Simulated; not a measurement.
# ZrTiN2 (P4/mmm): a series of runs

The runs below take ZrTiN2 through single point, with r2SCAN0 form with a typed share of exact exchange, r2SCAN0.

All numbers are computed with an electronic-structure code; they aren't measurements. Logs are shortened: lines on timing, memory, paths and dates and some standing lists are left out, and cuts for length are marked.

### Step 1. The crystal as given

It takes space group P4/mmm (No. 123, tetragonal). Conventional cell: a = 3.159 Å, b = 3.159 Å, c = 4.460 Å, α = 90.00°, β = 90.00°, γ = 90.00°. Around Zr (site symmetry 4/mmm) lie 6 N at 2.23 Å. Ti (site symmetry 4/mmm) has 6 N at 2.23 Å as nearest neighbours. N (site symmetry 4/mmm) is surrounded by 2 Ti at 2.23 Å and 4 Zr at 2.23 Å. Around N (site symmetry 4/mmm) lie 2 Zr at 2.23 Å and 4 Ti at 2.23 Å.

The cell comes from a database or a generator and needn't be the stable form of this composition.

### Step 2. Single point, r2SCAN0 form with a typed share of exact exchange

Contents of input.yaml:

```yaml
crystal:
  lattice:
    - [3.158743, 0.0, 0.0]
    - [0.0, 3.158743, 0.0]
    - [0.0, 0.0, 4.459663]
  atoms:
    - { symbol: Zr, position: [0.0, 0.0, 0.0] }
    - { symbol: Ti, position: [0.5, 0.5, 0.5] }
    - { symbol: "N", position: [0.5, 0.5, 0.0] }
    - { symbol: "N", position: [0.0, 0.0, 0.5] }
hamiltonian:
  xc: r2scan
  pseudopotentials: { kind: paw }
kpoints:
  mp_grid: { grid: [5, 5, 4] }
scf:
  occupations: { method: fermi_dirac, width: 0.05 }
output:
  forces: true
  stress: true
  eigenvalues: true
  write_density: true
  write_potential: true
  elf: true
  volumetric_format: npy
```

Potentials or basis: built-in PAW.

On the command line:

```bash
> dft run input.yaml --threads 2 --pin off --max-ram 5632MiB --backend cpu --events-out ev --progress --plain --runs-dir out
```

Standard output:

```text
Warning: RAYON_NUM_THREADS=2 ignored (pool sized by the plan → 2); use --threads N
Engine: dft, aarch64-unknown-linux-gnu
Pseudopotentials: kind: paw
Pseudopotential: Zr, paw, valence charge 12, recommended cutoff 500 eV (meta_gga), Zr.paw
Pseudopotential: Ti, paw, valence charge 12, recommended cutoff 500 eV (meta_gga), Ti.paw
Pseudopotential: N, paw, valence charge 5, recommended cutoff 500 eV (meta_gga), N.paw
Functional definition: r2SCAN
  parameter k0 = 0.174
  parameter k1 = 0.065
  parameter a1 = 4.9479
  exchange = r2scan_x(k0 = k0, k1 = k1, a1 = a1)
  correlation = r2scan_c
Crystal: 4 atoms, lattice volume = 44.497 Å³
Basis set: ecut = 500 eV, 1125 PW (Γ), exchange–correlation on 96×96×144 points (64 copies of the dense FFT grid, shifted against one another)
Bands: 21, of which v1, the nominal top of the filled ones, is band 17 counted from 1 (16 counted from 0)
Symmetry: 16 space group operations
Space group: P4/mmm (ITA 123), of the structure as read, at distance tolerance 3.5e-5 Å
k-points: 18 of 100
Non-local potential: Zr, projectors of the file, l = 0: 3, l = 1: 2, l = 2: 2, l = 3: 2
Non-local potential: Ti, projectors of the file, l = 0: 3, l = 1: 2, l = 2: 3, l = 3: 1
Non-local potential: N, projectors of the file, l = 0: 2, l = 1: 2, l = 2: 1
PAW form: soft (Blöchl's): semilocal exchange-correlation on the pseudo side does not see the compensation charge
PAW frozen core: Zr, regenerated for the run's functional (the file was generated under x = pbe(κ = 0.804, μ = 0.2195149727645171), c = pbe(β = 0.06672455060314922))
PAW frozen core: Ti, regenerated for the run's functional (the file was generated under x = pbe(κ = 0.804, μ = 0.2195149727645171), c = pbe(β = 0.06672455060314922))
PAW frozen core: N, regenerated for the run's functional (the file was generated under x = pbe(κ = 0.804, μ = 0.2195149727645171), c = pbe(β = 0.06672455060314922))
PAW one-centre angular grid: Zr, 590 points (default); XC on 160 Gauss nodes
PAW one-centre angular grid: Ti, 590 points (default); XC on 160 Gauss nodes
PAW one-centre angular grid: N, 302 points (default); XC on 160 Gauss nodes
Initial density: superposition of atomic densities (neutral atoms: chi_scale 0, normalization atom), corrected by the library's trained network
Initial wavefunctions: pseudopotential atomic-orbital guess
Functional: x = r2scan, c = r2scan; τ floored in thin density (d = 2e-4 eV/Å³)
SCF iter   1: F=—  HF=-7476.381382 eV  |F-HF|=—  |Δ(HF+E_count)|=         —  Δρ=1.91e-2  dr2=2.18e-1  dr2_τ=2.47e-1  ethr=1.77e-3  ⟨swp⟩=5.0  Hψ=1680  notcnv=0
preconditioner: auto → Kerker (q_TF=auto, 2.609 Å⁻¹)  [metal: Δε(μ)=0.016 eV  Ē_g=9.081 eV  σ=0.050 eV  W_gap=0.08  n_scr=14 (ndim 8)  ℏωp=23.6 eV  f_vac=0.000  D(μ)=1.54/eV (n_scr^D=14)]
SCF iter   2: F=—  HF=-7476.506798 eV  |F-HF|=—  |Δ(HF+E_count)|=   1.25e-1  Δρ=7.95e-3  dr2=2.17e-2  dr2_τ=5.46e-3  ethr=6.42e-4  ⟨swp⟩=2.7  Hψ=815  notcnv=0
SCF iter   3: F=—  HF=-7476.506652 eV  |F-HF|=—  |Δ(HF+E_count)|=   1.46e-4  Δρ=4.50e-3  dr2=5.63e-3  dr2_τ=4.51e-4  ethr=6.39e-5  ⟨swp⟩=2.3  Hψ=539  notcnv=0
SCF iter   4: F=—  HF=-7476.507444 eV  |F-HF|=—  |Δ(HF+E_count)|=   7.92e-4  Δρ=9.67e-4  dr2=3.53e-4  dr2_τ=8.00e-5  ethr=1.66e-5  ⟨swp⟩=2.4  Hψ=628  notcnv=0
SCF iter   5: F=—  HF=-7476.507509 eV  |F-HF|=—  |Δ(HF+E_count)|=   6.54e-5  Δρ=3.14e-4  dr2=3.69e-5  dr2_τ=7.91e-6  ethr=1.04e-6  ⟨swp⟩=2.0  Hψ=537  notcnv=0
SCF iter   6: F=—  HF=-7476.507533 eV  |F-HF|=—  |Δ(HF+E_count)|=   2.42e-5  Δρ=1.03e-4  dr2=4.60e-6  dr2_τ=2.49e-7  ethr=1.09e-7  ⟨swp⟩=2.0  Hψ=534  notcnv=0
SCF iter   7: F=—  HF=-7476.507540 eV  |F-HF|=—  |Δ(HF+E_count)|=   6.30e-6  Δρ=2.61e-5  dr2=2.51e-7  dr2_τ=2.33e-8  ethr=1.35e-8  ⟨swp⟩=2.1  Hψ=592  notcnv=0
SCF iter   8: F=-7476.507540 eV  HF=-7476.507540 eV  |F-HF|=3.09e-9  |Δ(HF+E_count)|=   3.04e-7  Δρ=6.21e-6  dr2=1.77e-8  dr2_τ=1.50e-9  ethr=2.94e-10  ⟨swp⟩=9.6  Hψ=2605  notcnv=0
SCF 1 converged in 8 iterations: F = -7476.507540 eV  dr2 = 1.77e-8
SCF converged after 8 iterations
Free energy (F): -7476.507540 eV
Harris-Foulkes:  -7476.507540 eV  (|F-HF|=3.09e-9)
Internal energy: -7476.495565 eV  (E = F + TS)
E sigma→0 (E₀):  -7476.501552 eV
Entropy (-TS):   -0.011975 eV (-2.994 meV/atom)
Fermi energy:    17.020234 eV
--- Per-component energies (eV) ---
  E_band       = -162.648533
  E_kinetic    = 872.536340
  E_local      = -1466.257966  (includes V_loc(G=0)·N_el)
  E_nonlocal   = 172.806735
  E_hartree    = 521.474910
  E_xc         = -372.233702
  E_vxc        = -518.498473  (∫ρ·V_xc dr)
  E_paw        = -4283.518962  (= ΣΔE_a)
  E_vpaw       = -297.334379  (= ΣTr[D̂ρ^β])
  E_aug_tail   = 0.000143  (compensation charges beyond the density's cutoff)
  E_vtau       = 31.149606  (kinetic-family band-sum trace: ∫τ·v_τ [+ j·A + Jᵃ·Aᵃ] dr)
  E_ewald      = -2920.825735
  E_core_change = -0.477328  (= ΣΔE_core)
  E_smearing   = -0.011975  (= −TS)
  E_closure    = 0.000000  (closes the sum)
  Σ components = -7476.507540   (vs F -7476.507540, Δ=0.00e0)
--- Forces (eV/Å), atoms counted from 1 ---
  atom   1  Zr    -0.00000000    -0.00000000     0.00000000
  atom   2  Ti     0.00000000    -0.00000000     0.00000000
  atom   3  N      0.00000000     0.00000000     0.00000000
  atom   4  N     -0.00000000     0.00000000     0.00000000
  max |Σ_I F_I| component: 2.11e-29 eV/Å
--- Stress (GPa, compression-positive) ---
       -5.601255       0.000000       0.000000
        0.000000      -5.601255       0.000000
        0.000000       0.000000      -3.716951
  P = ⅓ Tr σ = -4.9732 GPa (-49.732 kbar)
--- Band table (eV; the first three rows and the last of 18) ---
  k-point 0: bands = ["-43.4991", "-34.1558", "-18.6955", "-18.6376", "-18.6376", "-11.6518", "-11.3171", "-11.3171", "-0.5773", "0.2587", "11.5760", "13.5262", "13.5262", "13.8487", "14.3333", "14.3333", "14.3968", "16.4809", "16.4809", "16.5336", "17.6739"]
  k-point 1: bands = ["-43.4989", "-34.1559", "-18.6960", "-18.6369", "-18.6369", "-11.7162", "-11.3177", "-11.3177", "-0.2444", "0.4500", "10.9710", "12.4153", "13.4258", "13.4258", "13.8319", "13.8319", "14.1479", "16.0353", "17.4006", "17.4006", "17.7473"]
  k-point 2: bands = ["-43.4987", "-34.1559", "-18.6965", "-18.6362", "-18.6362", "-11.7791", "-11.3183", "-11.3183", "0.0885", "0.6877", "10.5803", "10.8726", "13.3309", "13.3309", "13.4973", "13.4973", "14.7960", "15.2015", "17.8282", "18.2659", "18.2659"]
  k-point 17: bands = ["-43.4693", "-34.0330", "-18.7825", "-18.7771", "-18.6679", "-11.8889", "-11.8620", "-11.6203", "0.5212", "1.3560", "10.3308", "11.0084", "11.1615", "11.7583", "11.8636", "12.3049", "17.5122", "17.6432", "18.6477", "18.7525", "18.9627"]
```

Wall time 2.1 s (2 threads of Arm Neoverse V2, shared host); peak memory 0.42 GiB.

What came out:

- Free energy: -7476.5075 eV
- Pressure: -5.0 GPa
- Band gap on the k mesh: none (metal or under the smearing width)

Caveat: the k mesh is coarse (spacing up to 0.40 Å⁻¹), so the values aren't converged, least of all with exact exchange; the PAW data sets come from PBE, with cores solved anew for the run's functional, which leaves a small shift of forces and pressure.

### Step 3. Single point, r2SCAN0 form with a typed share of exact exchange

Changes to input.yaml since step 2:

```diff
@@ -11,3 +11,3 @@
 hamiltonian:
-  xc: r2scan
+  xc: { exchange: r2scan, correlation: r2scan, exx: { coeff: 0.1 } }
   pseudopotentials: { kind: paw }
@@ -21,5 +21 @@
   eigenvalues: true
-  write_density: true
-  write_potential: true
-  elf: true
-  volumetric_format: npy
```

Potentials or basis: built-in PAW.

On the command line:

```bash
> dft run input.yaml --threads 2 --pin off --max-ram 5632MiB --backend cpu --events-out ev --progress --plain --runs-dir out
```

Run time: 88 s. Hardware: 2 threads of Arm Neoverse V2, shared host; peak memory 1.7 GiB.

Results (log left out):

- Free energy: -7475.3143 eV
- Pressure: -7.1 GPa
- Band gap on the k mesh: none (metal or under the smearing width)

Stress tensor (GPa, compression positive):
```
-7.77  0.00  0.00
 0.00 -7.77  0.00
 0.00  0.00 -5.81
```

Levels at points of the mesh, in eV from the Fermi level:
| k point | band 15 | band 16 | band 17 | band 18 | band 19 | band 20 |
| --- | --- | --- | --- | --- | --- | --- |
| (0.00, 0.00, 0.00) | -3.16 | -3.16 | -3.11 | -0.73 | -0.73 | -0.59 |
| (0.00, 0.00, -0.50) | -4.06 | -4.06 | -2.53 | -2.13 | 1.06 | 1.47 |

Caveat: the k mesh is coarse (spacing up to 0.40 Å⁻¹), so the values aren't converged, least of all with exact exchange; the PAW data sets come from PBE, with cores solved anew for the run's functional, which leaves a small shift of forces and pressure; the thresholds are loose for stress.

[end of part 1 of 2]
